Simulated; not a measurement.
BaCu2As2:

```
CELL_PARAMETERS angstrom
-2.11659 2.11659 5.83341
2.11659 -2.11659 5.83341
2.11659 2.11659 -5.83341
ATOMIC_POSITIONS crystal
Ba 0.00000 0.00000 0.00000
As 0.35686 0.35686 0.00000
As 0.64314 0.64314 0.00000
Cu 0.75000 0.25000 0.50000
Cu 0.25000 0.75000 0.50000
```

The cell is a database's computed one.

```yaml
Program: an electronic-structure code
Task: single point
Functional: PBE
Potentials_or_basis: built-in PAW
Cutoff: "420 eV (not typed: the program's choice for these potentials)"
k_mesh: 9 × 9 × 9
Occupations: fermi-dirac, width 0.05 eV
Spin: no spin polarisation
```

On this cell: pressure 1.0 GPa; largest force 0.313 eV/Å; band gap on the k mesh none (metal or under the smearing width).

The same run follows on a disturbed copy (atoms moved at random, drawn with an rms of 0.05 Å):

```
Ba As Cu
1.0
    -2.11659    2.11659    5.83341
     2.11659   -2.11659    5.83341
     2.11659    2.11659   -5.83341
Ba As Cu
1 2 2
Direct
  0.99866 0.99221 0.99143
  0.35979 0.35102 0.98924
  0.64217 0.63780 0.99773
  0.74885 0.25270 0.49700
  0.24835 0.75706 0.49929
```

Q: What does the disturbed cell give?

A: The energy (extrapolated to zero smearing) moves by -0.2 meV/atom; pressure 0.6 GPa; largest force 0.295 eV/Å; band gap on the k mesh none (metal or under the smearing width).

Forces on the atoms (eV/Å):
```
Ba   0.026  0.007  0.096
As   0.242 -0.033  0.141
As   0.017 -0.093 -0.009
Cu  -0.042  0.035 -0.087
Cu  -0.245  0.084 -0.142
```

Stress tensor (GPa, compression positive):
```
0.77 0.01 0.32
0.01 0.61 0.08
0.32 0.08 0.36
```

Run times: of two timed runs behind this (PBE single point; inputs of 5 atoms), the shorter took 9.5 s of wall time and the longer 77 s, on 2 threads of AMD EPYC 7B13 (Zen 3). Launch command: `dft run input.yaml --threads 2 --pin off --max-ram 5120MiB --backend cpu --events-out ev --progress --plain --runs-dir out`. The hosts were shared, and the program was a development build.
